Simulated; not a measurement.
Cs₂GeF₆, space group Fm-3m, a band structure

Run with an electronic-structure code, Python API.

The script, `cs2gef6_bands.py`:
```python
"""Bands of Cs2GeF6 along a path through the zone."""

from collections import Counter
import json
import warnings

import dft
from ase import Atoms
import numpy as np

warnings.simplefilter("ignore", dft.DeckWarning)

atoms = Atoms(
    ["Cs", "Cs", "Ge", "F", "F", "F", "F", "F", "F"],
    scaled_positions=[
        (0.25, 0.25, 0.25),
        (0.75, 0.75, 0.75),
        (0.0, 0.0, 0.0),
        (0.8, 0.2, 0.2),
        (0.2, 0.8, 0.2),
        (0.2, 0.8, 0.8),
        (0.8, 0.2, 0.8),
        (0.2, 0.2, 0.8),
        (0.8, 0.8, 0.2),
    ],
    cell=[
        (0.0, 4.495, 4.495),
        (4.495, 0.0, 4.495),
        (4.495, 4.495, 0.0),
    ],
    pbc=True,
)
system = dft.Crystal.from_ase(atoms)

# high-symmetry points in fractions of the reciprocal vectors
path = [
    ("K", (0.375, 0.375, 0.75)),
    ("G", (0.0, 0.0, 0.0)),
    ("L", (0.5, 0.5, 0.5)),
    ("W", (0.5, 0.25, 0.75)),
    ("X", (0.5, 0.0, 0.5)),
]
calculation = (
    system.calculation()
    .functional("LDA")
    .kpoints(3, center="gamma")
    .pseudopotentials("paw")
    .basis(38 * dft.Ry)
    .occupations("Fixed")
    .band_structure([point for _, point in path], intervals=4)
    .scf(extra_bands=10)
)
done = calculation.run(events_out="events.ndjson")
r = done.report
with open("events.ndjson") as stream:
    kinds = Counter(json.loads(line)["event"] for line in stream)
print("events:", {kind: kinds[kind] for kind in ("scf_iter", "scf_done", "notice", "finished")})

print("%-22s %14.5f eV" % ("F = E - TS", r["free_energy_ev"]))
print("%-22s %14.5f eV" % ("E", r["internal_energy_ev"]))
print("%-22s %14.5f eV" % ("Harris-Foulkes", r["harris_foulkes_ev"]))
print("%-22s %14.5f eV" % ("Fermi level", r["fermi_energy_ev"]))

bands = done.band_structure()
fermi = bands.fermi_energy_ev
print(f"zero of the bands: {fermi:.3f} eV, the Fermi level found on the SCF mesh")
levels = bands.channels[0].eigenvalues_ev - fermi
filled = round(r["n_electrons"]) // 2
valence, conduction = levels[:, filled - 1], levels[:, filled]
print("k (fractions)              top valence  bottom conduction (eV)")
for k, lo, hi in zip(bands.kpoints_frac, valence, conduction):
    print(f"{k[0]:7.3f} {k[1]:7.3f} {k[2]:7.3f} {lo:12.3f} {hi:13.3f}")
print(f"on this path: least direct gap {np.min(conduction - valence):.3f} eV, least gap {conduction.min() - valence.max():.3f} eV")
```

```console
$ python cs2gef6_bands.py
events: {'scf_iter': 7, 'scf_done': 1, 'notice': 2, 'finished': 1}
F = E - TS               -19996.52843 eV
E                        -19996.52843 eV
Harris-Foulkes           -19996.52843 eV
Fermi level                   0.38716 eV
zero of the bands: 0.387 eV, the Fermi level found on the SCF mesh
k (fractions)              top valence  bottom conduction (eV)
  0.375   0.375   0.750       -0.016         7.929
  0.281   0.281   0.562       -0.023         7.678
  0.188   0.188   0.375       -0.019         7.092
  0.094   0.094   0.188       -0.003         6.539
  0.000   0.000   0.000        0.000         6.316
  0.125   0.125   0.125       -0.003         6.467
  0.250   0.250   0.250       -0.011         6.865
  0.375   0.375   0.375       -0.022         7.359
  0.500   0.500   0.500       -0.027         7.641
  0.500   0.438   0.562       -0.027         7.682
  0.500   0.375   0.625       -0.029         7.789
  0.500   0.312   0.688       -0.031         7.907
  0.500   0.250   0.750       -0.031         7.961
  0.500   0.188   0.688       -0.021         7.957
  0.500   0.125   0.625       -0.013         7.949
  0.500   0.063   0.562       -0.009         7.941
  0.500   0.000   0.500       -0.007         7.938
on this path: least direct gap 6.316 eV, least gap 6.316 eV
```

Caveats:
- Total energies depend on the potentials; only differences at equal settings carry meaning. A total without «per atom» is that of the cell as typed.
- Along an axis with an odd division the mesh misses the point at one half; a gap read on a finite mesh is an upper bound on this functional's gap.
- Semilocal gaps usually lie well under measured ones.
- With fixed filling the reported Fermi level is the top filled level among the k-points of the SCF.
- An absolute Fermi energy rests on an arbitrary zero of the periodic potential and has no direct meaning.
- The structure is a deposited one; some such entries were measured under pressure or heat, so a shift against it needn't be the functional's error alone.
- Gaps and levels are Kohn-Sham values on a finite set of k-points, without spin-orbit coupling.
- It ran for 12 s on 1 thread of Arm Neoverse N1, with other jobs on the host, peak memory 0.49 GiB.

(Lines on the test bed's own set-up are left out of the output.)
